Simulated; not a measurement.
## MnRh: one input, then a changed one

The cell comes from COD entry 1538826, which wasn't checked; take it as a given geometry. The listed cell was then made from it by scaling, straining or moving an atom.

First run: DFT, PBE, PAW with the program's default frozen-core files, scalar-relativistic.

Command: `dft run input.yaml --threads 1 --pin off --max-ram 3072MiB --backend cpu --events-out ev --progress --plain --runs-dir out` The run took 36 s on 1 thread of Intel(R) Xeon(R) Platinum 8559C (Emerald Rapids), with other jobs on the host.

```yaml
crystal:
  lattice:
    - [2.7226834565, 0.0, 0.0]
    - [0.0, 2.7226834565, 0.0]
    - [0.0, 0.0, 3.4879447577]
  atoms:
    - { symbol: Mn, position: [0.0, 0.0, 0.0], spin: 4.0 }
    - { symbol: Rh, position: [0.5, 0.5, 0.5] }
magnetization:
  spin_polarized: true
kpoints:
  mp_grid: { grid: [13, 13, 10] }
scf:
  occupations: { method: fermi_dirac, width: 0.03 }
hamiltonian:
  xc: pbe
  pseudopotentials: { kind: paw }
output:
  forces: true
  stress: true
  eigenvalues: true
  efg: { contact_densities: true }
```

Result: converged; pressure 10.88 GPa; moment 3.04 μB; 17 SCF iterations.

The input is then changed:

```diff
@@ -13,7 +13,9 @@
 scf:
   occupations: { method: fermi_dirac, width: 0.03 }
+  eigensolver: { kind: davidson }
 hamiltonian:
   xc: pbe
   pseudopotentials: { kind: paw }
+  dispersion: d3bjatm
 output:
   forces: true
@@ -21,3 +23,8 @@
   eigenvalues: true
   efg: { contact_densities: true }
+  write_density: true
+  write_potential: true
+  elf: true
+  volumetric_format: npy
+accuracy: high
```

(1) Predict the outcome of the changed run.

## Answers

(1) It converged; pressure 6.15 GPa; moment 3.04 μB; 21 SCF iterations.
